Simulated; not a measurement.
# Mg: energy and pressure over a range of volumes, part 2 of 2

Aim: scale the cell of Mg up and down at fixed shape and fractional positions, and get the equilibrium volume and bulk modulus with LAPW, PAW and all-electron datasets made for the crystal.

DFT r²SCAN; a Materials Project cell. «Crystal datasets» are all-electron PAW datasets made for this crystal. Earlier steps stand in the parts before.

## (10) Volume × 1.04, PAW

The input, input.yaml:

```yaml
crystal:
  lattice:
    - [3.2137652216, 0.0, 0.0]
    - [-1.6068826108, 2.7832023237, 0.0]
    - [0.0, 0.0, 5.2088600914]
  atoms:
    - { symbol: Mg, position: [0.3333333333, 0.6666666667, 0.25] }
    - { symbol: Mg, position: [0.6666666667, 0.3333333333, 0.75] }
kpoints:
  mp_grid: { grid: [15, 15, 8] }
scf:
  occupations: { method: fermi_dirac, width: 0.08 }
hamiltonian:
  xc: r2scan
  pseudopotentials: { kind: paw }
output:
  forces: true
  stress: true
  eigenvalues: true
  efg: { contact_densities: true }
```

Output, shortened:

```text
[...]
Pseudopotentials: kind: paw
Pseudopotential: Mg, paw, valence charge 10, recommended cutoff 500 eV (meta_gga)
Functional definition: r2SCAN
[...]
Crystal: 2 atoms, lattice volume = 46.591 Å³
Basis set: ecut = 500 eV, 1165 PW (Γ), exchange–correlation on 96×96×160 points (64 copies of the dense FFT grid, shifted against one another)
Bands: 14, of which v1, the nominal top of the filled ones, is band 10 counted from 1 (9 counted from 0)
Symmetry: 24 space group operations
Space group: P63/mmc (ITA 194), of the structure as read, at distance tolerance 3.6e-5 Å
k-points: 135 of 1800
[...]
SCF iter   1: F=—  HF=-3852.807734 eV  |F-HF|=—  |Δ(HF+E_count)|=         —  Δρ=7.42e-3  dr2=8.30e-3  dr2_τ=5.74e-4  ethr=1.77e-3  ⟨swp⟩=5.0  Hψ=10333  notcnv=0
[...]
--- Forces (eV/Å), atoms counted from 1 ---
  atom   1  Mg     0.00000000     0.00000000     0.00000000
  atom   2  Mg     0.00000000     0.00000000     0.00000000
[...]
--- Stress (GPa, compression-positive) ---
       -0.945551       0.000000       0.000000
        0.000000      -0.945551       0.000000
        0.000000       0.000000      -1.626487
  P = ⅓ Tr σ = -1.1725 GPa (-11.725 kbar)
--- PAW observables at the nuclei: V_zz in 10²¹ V/m², potentials from the cell's mean, atoms counted from 1 ---
  atom   1  Mg V_zz =    +0.083324   η = 0.0000   by run symmetry: allowed
            electrostatic potential = -1099.264019 V   contact ρ = 7785.500865 e/Å³
  atom   2  Mg V_zz =    +0.083324   η = 0.0000   by run symmetry: allowed
            electrostatic potential = -1099.264019 V   contact ρ = 7785.500865 e/Å³
--- Band table (eV; the first three rows and the last of 135) ---
  k-point 0: bands = ["-73.4786", "-73.4757", "-38.5927", "-38.5636", "-38.5636", "-38.5598", "-38.5587", "-38.5587", "-1.7783", "3.6787", "4.3735", "17.1170", "17.1170", "17.2664"]
[...]
```

Run time: 4.6 s. Hardware: 1 thread, shared host.

Read from it: pressure -1.17 GPa; no gap; Vzz Mg1 0.08 (η = 0.00) (10²¹ V/m²).

## (11) Volume × 1.04, crystal datasets

input.yaml, as its differences from that of step 10:

```diff
@@ -14,3 +14,3 @@
   xc: r2scan
-  pseudopotentials: { kind: paw }
+  pseudopotentials: { kind: all_electron, datasets: crystal }
 output:
```

Output, shortened:

```text
[...]
band count auto-derived: 15 (N_el = 20.0; filled up to band 10; 14 by the electrons, moments and atoms)
[...]
[... 1 set-up line as earlier in the session ...]
Pseudopotential: Mg, paw, valence charge 10, recommended cutoff 180 eV (normal), Koelling and Harmon's equation, gaussian nucleus
[... 1 set-up line as earlier in the session ...]
[...]
Crystal: 2 atoms, lattice volume = 46.591 Å³
Basis set: ecut = 180 eV, 251 PW (Γ), exchange–correlation on 60×60×96 points (27 copies of the dense FFT grid, shifted against one another)
Bands: 15, of which v1, the nominal top of the filled ones, is band 10 counted from 1 (9 counted from 0)
[... 2 set-up lines as earlier in the session ...]
k-points: 135 of 1800
[...]
--- Forces (eV/Å), atoms counted from 1 ---
  atom   1  Mg    -0.00000000    -0.00000000     0.00000000
  atom   2  Mg    -0.00000000     0.00000000     0.00000000
[...]
--- Stress (GPa, compression-positive) ---
       -0.963295       0.000000       0.000000
        0.000000      -0.963295       0.000000
        0.000000       0.000000      -1.643950
  P = ⅓ Tr σ = -1.1902 GPa (-11.902 kbar)
--- PAW observables at the nuclei: V_zz in 10²¹ V/m², potentials from the cell's mean, atoms counted from 1 ---
  atom   1  Mg V_zz =    +0.087920   η = 0.0000   by run symmetry: allowed
            electrostatic potential = -1098.785274 V   contact ρ = 7788.065859 e/Å³
  atom   2  Mg V_zz =    +0.087920   η = 0.0000   by run symmetry: allowed
            electrostatic potential = -1098.785274 V   contact ρ = 7788.065859 e/Å³
--- Band table (eV; the first three rows and the last of 135) ---
  k-point 0: bands = ["-73.8541", "-73.8512", "-38.9783", "-38.9498", "-38.9498", "-38.9460", "-38.9449", "-38.9449", "-2.0353", "3.4208", "4.1167", "16.8885", "16.8885"]
[...]
```

Wall time 13 s (1 thread, shared host).

This run gives: pressure -1.19 GPa; no gap; Vzz Mg1 0.09 (η = 0.00) (10²¹ V/m²).

## (12) All volumes together

The rows at scale 1 come from earlier runs of the unscaled cell with the same settings.

```
          method  volume (Å³/atom)  F above the lowest (meV/atom)  pressure (GPa)  Vzz Mg1 (10²¹ V/m²)
            LAPW            21.504                            6.5            2.09                    –
            LAPW            21.952                            2.0            1.15                    –
            LAPW            22.399                            0.0            0.29                    –
            LAPW            22.847                            0.3           -0.48                    –
            LAPW            23.295                            2.6           -1.19                    –
             PAW            21.504                            6.6            2.11                 0.10
             PAW            21.952                            2.0            1.17                 0.09
             PAW            22.399                            0.0            0.31                 0.09
             PAW            22.847                            0.2           -0.47                 0.09
             PAW            23.295                            2.5           -1.17                 0.08
crystal datasets            21.504                              –            2.09                 0.10
crystal datasets            22.399                              –            0.29                 0.09
crystal datasets            23.295                              –           -1.19                 0.09
```

## (13) What came out

This closing draws on all 2 parts.

| quantity | value |
| --- | --- |
| equilibrium volume (LAPW) | 22.564 Å³/atom |
| bulk modulus (LAPW) | 40 GPa |
| its pressure derivative (LAPW) | 3.9 |
| equilibrium volume (PAW) | 22.573 Å³/atom |
| bulk modulus (PAW) | 40 GPa |
| its pressure derivative (PAW) | 3.9 |

By LAPW, the pressure vanishes at 22.56 Å³/atom (+0.7 % from the starting cell) and the bulk modulus there is 40 GPa (Birch-Murnaghan, third order). Shape and positions are held, so a fully relaxed modulus can be lower. Against the measured bulk modulus of Mg, 32.5 GPa (300 K; powder; quoted in “Thermoelastic equation of state and melting of Mg metal at high pressure and high temperature”, 2019, arxiv:1909.00645), the calculated 40 GPa is off by +21.8 %. The calculation is for a static lattice at 0 K; heat and zero-point motion mostly soften a crystal. PAW's volume lies +0.04 % and its modulus less than 0.1 % from LAPW's. No thermal or zero-point expansion is included.
